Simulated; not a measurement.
Crystal: PbO (Litharge).

```
Pb O
1.0
     3.99000    0.00000    0.00000
     0.00000    3.99000    0.00000
     0.00000    0.00000    5.01000
Pb O
2 2
Direct
  0.50000 0.00000 0.76000
  0.00000 0.50000 0.24000
  0.50000 0.50000 0.00000
  0.00000 0.00000 0.00000
```

Base run:

| Item | Value |
| --- | --- |
| Program | unnamed code |
| Functional | HSE06 form with a typed share of exact exchange |
| Potentials or basis | built-in PAW |
| Cutoff | 420 eV (not typed: the program's choice for these potentials) |
| k mesh | 4 × 4 × 3 |
| Occupations | fermi-dirac, width 0.05 eV |
| Spin | no spin polarisation |

Its results: band gap on the k mesh 2.09 eV, indirect (least direct gap 3.66 eV); pressure -2.3 GPa; largest force 0.885 eV/Å.

Task: The run is repeated on the same cell with these changes: share of exact exchange from 0.35 to 0.15. What comes out?

Result: Band gap on the k mesh 1.53 eV, indirect (least direct gap 2.75 eV); pressure 0.7 GPa; largest force 0.400 eV/Å.

Caveats: odd divisions of the mesh miss points on the zone boundary, where band edges often lie, so the gap on the mesh can be too wide; spin-orbit coupling is left out, which as a rule narrows the gap of such compounds by several tenths of an eV; the PAW data sets come from PBE, with cores solved anew for the run's functional, which leaves a small shift of forces and pressure; the thresholds are loose for stress.

A k mesh can miss the band edges.

Cost: of two timed runs behind this (inputs of 4 atoms), the shorter took 31 s of wall time and the longer 39 s, on 2 threads of Arm Neoverse N1. Launch command: `dft run input.yaml --threads 2 --pin off --max-ram 5632MiB --backend cpu --events-out ev --progress --plain --runs-dir out`. The hosts were shared, so the times are rough. The program was a development build.
